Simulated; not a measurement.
Structure: an 8-atom cell of InO2H started from a crystallographic database with hydrogen sites as listed, at its r2SCAN minimum. In is surrounded by 6 O at 2.13–2.26 Å; H is surrounded by 2 O at 1.02–1.56 Å; O is surrounded by 1 H at 1.02 Å and 3 In at 2.24–2.26 Å; O is surrounded by 1 H at 1.56 Å and 3 In at 2.13 Å.

Space group Pmn2_1 (No. 31). a = 3.294 Å, b = 4.604 Å, c = 5.294 Å, α = 90.00°, β = 90.00°, γ = 90.00°
```
atom  site  symmetry       x       y       z
  In    2a       m..  0.0000  0.7261  0.0009
   H    2a       m..  0.0000  0.8065  0.4783
   O    2a       m..  0.0000  0.9841  0.3632
   O    2a       m..  0.0000  0.5217  0.6396
```

4 runs of a PAW code on this cell differ in the functional (and in the settings that go with it). Levels are in eV from each run's valence top; v1 is the last filled band, c1 the first empty one.

Run A, mean stress 0.0 GPa (compression positive):

| point | v2 | v1 | c1 | c2 |
| --- | --- | --- | --- | --- |
| Γ | -0.10 | 0.00 | 2.54 | 7.51 |
| X | -0.46 | -0.46 | 7.21 | 7.21 |
| S | -0.30 | -0.30 | 7.40 | 7.40 |
| Y | -0.20 | -0.19 | 5.19 | 5.46 |
| Z | -0.14 | -0.14 | 5.40 | 5.40 |
| U | -0.15 | -0.15 | 7.47 | 7.47 |

Run B, mean stress -0.8 GPa (compression positive):

| point | v2 | v1 | c1 | c2 |
| --- | --- | --- | --- | --- |
| Γ | -0.10 | 0.00 | 3.53 | 8.69 |
| X | -0.53 | -0.53 | 8.37 | 8.37 |
| S | -0.31 | -0.31 | 8.58 | 8.58 |
| Y | -0.22 | -0.19 | 6.24 | 6.51 |
| Z | -0.14 | -0.14 | 6.47 | 6.47 |
| U | -0.18 | -0.18 | 8.63 | 8.63 |

Run C, mean stress -0.9 GPa (compression positive):

| point | v2 | v1 | c1 | c2 |
| --- | --- | --- | --- | --- |
| Γ | -0.11 | 0.00 | 4.24 | 9.45 |
| X | -0.54 | -0.54 | 9.14 | 9.14 |
| S | -0.32 | -0.32 | 9.35 | 9.35 |
| Y | -0.23 | -0.19 | 6.99 | 7.26 |
| Z | -0.15 | -0.15 | 7.22 | 7.22 |
| U | -0.19 | -0.19 | 9.41 | 9.41 |

Run D, mean stress +6.1 GPa (compression positive):

| point | v2 | v1 | c1 | c2 |
| --- | --- | --- | --- | --- |
| Γ | -0.10 | 0.00 | 1.99 | 6.85 |
| X | -0.44 | -0.44 | 6.49 | 6.49 |
| S | -0.29 | -0.29 | 6.68 | 6.68 |
| Y | -0.20 | -0.19 | 4.56 | 4.84 |
| Z | -0.13 | -0.13 | 4.81 | 4.81 |
| U | -0.14 | -0.14 | 6.72 | 6.72 |

Q: Match the runs to PBE, r2SCAN, HSE06, PBE0.

A: A is r2SCAN, B is HSE06, C is PBE0, D is PBE. In order of the gap: PBE 1.99, r2SCAN 2.54, HSE06 3.53, PBE0 4.24 eV. The stress vanishes for r2SCAN, which relaxed the cell.

Calculated for a static, non-magnetic cell.

Spin-orbit coupling is left out, which matters wherever the heavy atoms make up the band edges.

The stress of a hybrid is loosely converged in these runs.

The meshes of the hybrids are coarse, so their gaps aren't converged to the digits shown.

Wall-clock times with 8 atoms in the input: PBE band structure, 12 s on 2 threads; r2SCAN single point, 19 s on 2 threads; PBE relaxation, 65 s on 2 threads; r2SCAN relaxation, 72 s on 2 threads; PBE0 single point, 2.8 min on one NVIDIA H100 GPU, with 2 threads; HSE06 single point, 3 min on one NVIDIA H100 GPU, with 2 threads. They ran on 2 threads of AMD EPYC 7R13 (Zen 3), plus one NVIDIA H100 GPU for 2 of the runs. Each time covers all that its run computed. The hosts were shared, so the times are rough. The program was a development build.
